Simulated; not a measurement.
## CaF2: energy along a strain

CaF2, Fm-3m, a = 5.421 Å. The program: PBEsol, PAW, 420 eV, Γ-centred 8×8×8 mesh on 3 atoms, Gaussian smearing 0.05 eV; no spin polarisation. Cell vectors (Å): 0.000 2.710 2.710; 2.710 0.000 2.710; 2.710 2.710 0.000. The cell is strained by x per cent times the pattern (0 0 1 0 0 0) in the order xx yy zz yz xz xy (engineering shears), with fractional coordinates held. y is the free energy over the start, V0 = 13.274 Å³/atom.

```
x (%) y (meV/atom)
-4.00             ?
-3.00          6.45
-2.00          2.81
-1.00          0.71
 0.00          0.00
 1.00          0.66
 2.00          2.71
 3.00          6.01
 3.50          8.09
 4.00         10.48
```

Task: Fit y = c2 x² + c3 x³ to the other rows, get the stiffness along the pattern, and predict the missing energy.

Result: Least squares on the rows shown. y = 0.6905 x² − 0.008635 x³. The clamped-ion stiffness p·C·p = 2 × 6.905 eV × 160.2 / 13.274 Å³ = 167 GPa, which is C33 in these axes (C11 of the cubic crystal). At x = -4.00 the fit asked for gives 11.60 meV/atom. The run gave 11.69 meV/atom, so the fit is 0.09 meV/atom too low, a small miss on the scale of the series.

Cost: 10 runs of about 0.11 core-minutes in all, on AMD EPYC 9R45 (Zen 5) (shared hosts).

Compression costs more energy than extension at every matched strain, which is the meaning of the negative cubic coefficient. In an ionic fluorite crystal this asymmetry comes mainly from the short-range Ca–F repulsion, which steepens quickly as the ions approach, while the Coulomb attraction varies more gently. The underestimate at -4.00 % is in the direction expected if the repulsion hardens faster than a cubic term can follow, though a small change in basis quality with cell shape could contribute.

The stiffness of 167 GPa is close to the measured C11 of fluorite. Holding the fractional coordinates costs nothing here: strain along a cube axis leaves the calcium and fluorine sites without a symmetry-allowed internal displacement, so the clamped-ion and relaxed-ion constants coincide. That would not carry over to C44, where shear couples to the Raman-active motion of the fluorine sublattices. Because the lateral dimensions are fixed, the result is a uniaxial-strain modulus, not Young's modulus, and it can't by itself separate resistance to volume change from resistance to shear.
